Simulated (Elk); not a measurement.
Ge and the effect of the volume of the cell

Symmetry: Cmmm, No. 65, orthorhombic system. The conventional cell has a = 2.794 Å, b = 5.201 Å, c = 2.698 Å, α = 90.00°, β = 90.00°, γ = 90.00°. Ge (site symmetry mmm) is surrounded by 8 Ge at 2.70 to 2.95 Å.

This isn't the form of Ge at room conditions, which is diamond.

Kept alike: task band structure; functional PBEsol; k mesh 11 × 11 × 10; occupations fermi-dirac, width 0.05 eV; no spin polarisation. Program: Elk, all-electron APW+lo. The mesh is that of the run's cell of 1 atom. No spin-orbit coupling.

| volume of cell, f (times the cell shown) | free energy over the lowest row (meV/atom) |
| --- | --- |
| 0.85 | 48.10 |
| 0.9 | 8.46 |
| 0.95 | 0.00 |
| 1 | 15.51 |
| 1.05 | 48.66 |
| 1.1 | 94.98 |

The cell shown is the unstrained one; x, y and z are its Cartesian axes; atoms keep their fractions. For a metal such a mesh leaves the last digits unconverged.

The free energy is lowest at 0.95, and 94.98 meV an atom higher at 1.1.

Time and hardware: 6 timed runs behind this (PBEsol band structure) needed 33 to 36 s of wall time each (median 34 s), on 2 threads of Arm Neoverse V1. Launch command: `OMP_NUM_THREADS=2 elk`. The hosts were shared with other jobs, which can slow a run.
